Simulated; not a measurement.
MoPt:

```
Pt Mo
1.0
     2.82147    0.00000    0.00000
    -1.41074    2.44347    0.00000
     0.00000    0.00000    4.52709
Pt Mo
1 1
Cartesian
  0.0000 1.6290 2.2635
  1.4107 0.8145 0.0000
```

The cell comes from a database or a generator and needn't be the stable form of this composition.

- Program: an electronic-structure code
- Task: relaxation of cell and atoms
- Functional: revPBE
- Dispersion: D4
- Potentials or basis: built-in PAW
- Cutoff: 420 eV (not typed: the program's choice for these potentials)
- k mesh: 11 × 11 × 6
- Occupations: fermi-dirac, width 0.05 eV
- Spin: no spin polarisation

At the start: volume 15.61 Å³/atom.

Q: Where does the relaxation end?

A: It ends after 5 steps and the volume is 15.01 Å³/atom (-3.8 %); space group P-6m2 (No. 187, to 0.05 Å).

The path:
| step | energy change (eV) | largest force (eV/Å) | volume (Å³) |
| --- | --- | --- | --- |
| 1 | 0.0000 | 0.0000 | 31.21 |
| 2 | -0.0390 | 0.0000 | 30.20 |
| 3 | -0.0402 | 0.0000 | 30.02 |
| 4 | -0.0402 | 0.0000 | 30.02 |
| 5 | -0.0396 | 0.0000 | 30.02 |

Final structure:
```
CELL_PARAMETERS angstrom
2.77972 0.00000 0.00000
-1.38986 2.40730 0.00000
0.00000 0.00000 4.48580
ATOMIC_POSITIONS crystal
Pt 0.33333 0.66667 0.50000
Mo 0.66667 0.33333 0.00000
```

Caveat: the plane-wave basis is chosen anew once the cell has moved, so the energies of steps on either side of that aren't comparable; pairwise dispersion overbinds metals, which lowers pressure and volume; the PAW data sets come from PBE, with cores solved anew for the run's functional, which leaves a small shift of forces and pressure.

The revPBE+D4 cell relaxation behind this (2 atoms in its input) took 22 s (wall time) on 2 threads of Intel Xeon at 2.5 GHz (Skylake/Cascade Lake), with a peak memory of 0.39 GiB. Command: `dft run input.yaml --threads 2 --pin off --max-ram 5632MiB --backend cpu --events-out ev --progress --plain --runs-dir out`. The host was shared, so the time is rough. The program was a development build.
